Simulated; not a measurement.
# Calculated field gradients at the nuclei for La₂GeO₅

The cell is a Materials Project structure (computed, not necessarily an observed phase).

Space group P2_1/c (No. 14); a = 9.6081, b = 7.4727, c = 7.1014 Å, β = 107.41°.

```
site  Wyckoff  site symmetry       x       y       z
 La1       4e              1  0.3825  0.6446  0.0836
 La3       4e              1  0.9783  0.3752  0.7653
  Ge       4e              1  0.2980  0.4117  0.5402
 O13       4e              1  0.5919  0.7727  0.4473
 O14       4e              1  0.1102  0.1376  0.9903
 O16       4e              1  0.8862  0.1212  0.5510
 O19       4e              1  0.6307  0.0451  0.7501
 O22       4e              1  0.2913  0.9236  0.8557
```

One atom of each set is listed.

Method: Kohn–Sham DFT, PBE, plane waves and PAW, scalar-relativistic, 420 eV cutoff, Γ-centred 3×3×4 k-points, Fermi–Dirac smearing 0.02 eV.

Conventions: |V_zz| ≥ |V_yy| ≥ |V_xx|, η = (V_xx − V_yy)/V_zz, C_Q = eQV_zz/h.

¹³⁹La: I = 7/2, Q = 206.0 mb; ⁷³Ge: I = 9/2, Q = -196.0 mb; ¹⁷O: I = 5/2, Q = -25.58 mb. Q values from Pyykkö, Mol. Phys. 116, 1328 (2018).

```
site  atoms                               first shell  V_xx, V_yy, V_zz (10²¹ V/m²)     η  C_Q (MHz)
 La1      4                        9 O at 2.40–2.92 Å           2.25, 10.46, -12.70  0.65      -63.3
 La3      4                        7 O at 2.40–2.63 Å           2.61, 11.05, -13.66  0.62      -68.0
  Ge      4                        4 O at 1.72–1.78 Å            -0.58, -6.10, 6.68  0.83      -31.7
 O13      4  1 Ge at 1.72 Å; also 3 La at 2.56–2.92 Å            -4.00, -5.12, 9.12  0.12      -5.64
 O14      4  1 Ge at 1.77 Å; also 3 La at 2.47–2.63 Å            -2.98, -4.52, 7.50  0.20      -4.64
 O16      4                       4 La at 2.40–2.48 Å             0.28, 0.33, -0.61  0.07      0.377
 O19      4  1 Ge at 1.75 Å; also 3 La at 2.45–2.72 Å            -2.82, -4.63, 7.45  0.24      -4.61
 O22      4  1 Ge at 1.78 Å; also 3 La at 2.40–2.62 Å            -3.41, -3.63, 7.04  0.03      -4.35
```

At O13, O14, O19 and O22 V_zz points along its bond to Ge (within 8°) in each case.

The largest force is 0.4 eV/Å, so the atoms aren't at the calculated equilibrium and relaxing them would move these values. Without spin–orbit coupling (the program notes it for La) the gradients can shift by some per cent, and by up to a factor of two, as the program warns.

The run took 2.7 min of wall time (2.7 min of CPU time) and 1.3 GiB at its peak, on 1 thread of Arm Neoverse V2 (aarch64; 8 cores open to the job, memory cap 3.0 GiB, no GPU), a shared host with a load of 0.8 a core.
